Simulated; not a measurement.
Level of theory: DFT PBE, scalar-relativistic, plane waves, PAW. All cells share a 420 eV cutoff and Γ-centred k meshes spaced at most about 0.3 Å⁻¹ (about 0.25 or finer for metals, 2π included). No spin polarisation.

Each guess is relaxed in cell and atoms at zero pressure, on a coarse mesh first where it starts far from rest and then on a converged one. The steps can't lower the symmetry of the start, but it can rise. Energies are static (0 K, no zero-point motion).

Two unrelaxed guesses for Ga₂O₃:

A.

Space group I4mm (No. 107). a = 4.109 Å, b = 4.109 Å, c = 4.410 Å, α = 90.00°, β = 90.00°, γ = 90.00°
```
atom  site  symmetry       x       y       z
  Ga    4b      2mm. 0.0000  0.5000  0.4544
   O    2a       4mm  0.0000  0.0000  0.6362
   O    4b      2mm. 0.5000  0.0000  0.1690
```

B.

Space group Imm2 (No. 44). a = 3.089 Å, b = 9.266 Å, c = 4.368 Å, α = 90.00°, β = 90.00°, γ = 90.00°
```csv
atom,site,symmetry,x,y,z
Ga,4d,m..,0.5000,0.1667,0.5000
O,4d,m..,0.0000,0.1667,0.7500
O,2b,mm2,0.5000,0.0000,0.2500
```

Task: Which guess leads to the lower structure, and by how much?

Result: B ends lower, by 0.91 eV/atom. A: I4mm at 7.4 Å³/atom → I4/mmm at 13.2 Å³/atom; B: Imm2 at 12.5 Å³/atom → Imm2 at 15.0 Å³/atom. Counting O atoms around Ga (those within 1.25 times the shortest such distance or 1.15 times the sum of covalent radii; a plus sign parts nearer from farther groups), the end of A has Ga 2+2 and the end of B has Ga 4. End of A. Conventional cell: a = 4.337 Å, c = 7.033 Å. Around Ga lie 2 O at 1.76 Å and 2 O at 2.17 Å; O on a site of symmetry 4/mmm is surrounded by 4 Ga at 2.17 Å and 8 O at 2.79 Å; O on a site of symmetry -4m2 is surrounded by 2 Ga at 1.76 Å and 4 O at 2.79 Å. End of B. Conventional cell: a = 3.163 Å, b = 10.001 Å, c = 4.748 Å. Ga has 4 O at 1.78–1.92 Å; O on a site of symmetry m is surrounded by 3 Ga at 1.89–1.92 Å; O on a site of symmetry mm2 is surrounded by 2 Ga at 1.78 Å.

Cells without such a test can be saddle points. Shaken at random and relaxed again, the end of B came back. Neither end is the lowest form computed: that has space group C2/m (No. 12), is reached from a Materials Project cell and lies 75 meV/atom below the better end. Some structure types and database cells were kept out of the candidates from the start, so a known form may be missing.
